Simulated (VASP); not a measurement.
Wanted: the native input for a VASP 6.6.1 run.

```yaml
Task: band structure
Functional: PBE
Potentials_or_basis: VASP PAW PBE potentials, release 64 (Te, In_d)
Cutoff: 520 eV
k_mesh: 8 × 8 × 8
Occupations: fermi-dirac, width 0.05 eV
Spin: no spin polarisation
Further_INCAR_settings: ALGO = Normal; EDIFF = 1e-06; NBANDS = 16
```

The structure of InTe lies in POSCAR:

```
InTe
1.0
    0.0000000000      3.0800000000      3.0800000000
    3.0800000000      0.0000000000      3.0800000000
    3.0800000000      3.0800000000      0.0000000000
Te In
1 1
Direct
    0.5000000000      0.5000000000      0.5000000000
    0.0000000000      0.0000000000      0.0000000000
```

These files were run (other wordings do the same):

INCAR

```
SYSTEM = InTe
  ALGO = Normal
  EDIFF = 1E-6
  ENCUT = 520
  GGA = PE
  ISIF = 2
  ISMEAR = -1
  LASPH = .True.
  LCHARG = .False.
  LREAL = .False.
  LWAVE = .False.
  NBANDS = 16
  NELM = 60
  PREC = Accurate
  SIGMA = 0.05
```

KPOINTS

```
k-points
0
Gamma
  8 8 8
  0 0 0
```

KPOINTS_OPT

```
path GXWKGLUWLK,UX
20
line-mode
reciprocal
 0.0000000000  0.0000000000  0.0000000000  G
 0.5000000000  0.0000000000  0.5000000000  X

 0.5000000000  0.0000000000  0.5000000000  X
 0.5000000000  0.2500000000  0.7500000000  W

 0.5000000000  0.2500000000  0.7500000000  W
 0.3750000000  0.3750000000  0.7500000000  K

 0.3750000000  0.3750000000  0.7500000000  K
 0.0000000000  0.0000000000  0.0000000000  G

 0.0000000000  0.0000000000  0.0000000000  G
 0.5000000000  0.5000000000  0.5000000000  L

 0.5000000000  0.5000000000  0.5000000000  L
 0.6250000000  0.2500000000  0.6250000000  U

 0.6250000000  0.2500000000  0.6250000000  U
 0.5000000000  0.2500000000  0.7500000000  W

 0.5000000000  0.2500000000  0.7500000000  W
 0.5000000000  0.5000000000  0.5000000000  L

 0.5000000000  0.5000000000  0.5000000000  L
 0.3750000000  0.3750000000  0.7500000000  K

 0.6250000000  0.2500000000  0.6250000000  U
 0.5000000000  0.0000000000  0.5000000000  X
```

Potentials or basis: VASP PAW PBE potentials, release 64 (Te, In_d).

Launch:

```bash
$ cat potpaw_PBE.64/Te/POTCAR potpaw_PBE.64/In_d/POTCAR > POTCAR
$ mpirun -np 1 vasp_std > vasp.out
```

It gave:

```
Pressure                : 3.0 GPa
Band gap along the path : none (metal or under the smearing width)
```

Caveat: spin-orbit coupling is left out, which moves the levels of the heavy elements.

Run time: 77 s on 1 thread of Intel(R) Xeon(R) Platinum 8488C (Sapphire Rapids), with other jobs on the host, peak memory 0.19 GiB.
